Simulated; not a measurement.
# Si₂N₂O — quadrupolar parameters

The cell is a diffraction structure from the COD, ions relaxed with PBE at fixed cell.

```
Si N O
1.0
     4.43450   -2.74650    0.00000
     4.43450    2.74650    0.00000
     0.00000    0.00000    4.84900
Si N O
4 4 2
Cartesian
  1.5586 0.8396 1.3394
  7.3104 -0.8396 3.7639
  7.3104 0.8396 1.3394
  1.5586 -0.8396 3.7639
  1.8990 0.6888 3.0231
  6.9700 -0.6888 0.5986
  6.9700 0.6888 3.0231
  1.8990 -0.6888 0.5986
  4.4345 -1.5135 1.0508
  4.4345 1.5135 3.4753
```

Atom numbers follow the list; atoms alike are taken as one site, whose name carries the number of the first.

Method: Kohn–Sham DFT, PBEsol, plane waves and PAW, scalar-relativistic, 420 eV cutoff, Γ-centred 7×7×6 k-points, Fermi–Dirac smearing 0.02 eV.

C_Q = eQV_zz/h, which is 24.18 MHz for Q = 1 b and V_zz = 10²¹ V/m²; η = (V_xx − V_yy)/V_zz.

N-14: I = 1, Q = 20.44 mb; O-17: I = 5/2, Q = -25.58 mb. Q values from Pyykkö, Mol. Phys. 116, 1328 (2018).

```json
{"site": "Si", "atoms (order as listed)": "1, 2, 3, 4", "first shell": "1 O at 1.63 Å, 3 N at 1.72–1.73 Å", "V_zz (10²¹ V/m²)": "-0.71", "η": "0.66", "C_Q (MHz)": "–"}
{"site": "N", "atoms (order as listed)": "5, 6, 7, 8", "first shell": "3 Si at 1.72–1.73 Å", "V_zz (10²¹ V/m²)": "-4.63", "η": "0.04", "C_Q (MHz)": "-2.29"}
{"site": "O", "atoms (order as listed)": "9, 10", "first shell": "2 Si at 1.63 Å, angle 145°", "V_zz (10²¹ V/m²)": "8.63", "η": "0.09", "C_Q (MHz)": "-5.34"}
```

At N V_zz stands upright on the plane through its three neighbours (within 2°). At O V_zz runs parallel to the line that joins its two neighbours (within 1°).

Si has no stable isotope with a ground-state quadrupole moment in the table, so no C_Q is given.

Hardware: 4 threads of Intel Xeon Platinum 8488C (Sapphire Rapids) (x86_64; 16 cores open to the job, memory cap 8.0 GiB, no GPU), a shared host with a load of 0.4 a core. Wall time 7.2 s, CPU time 26 s, peak memory 0.58 GiB.
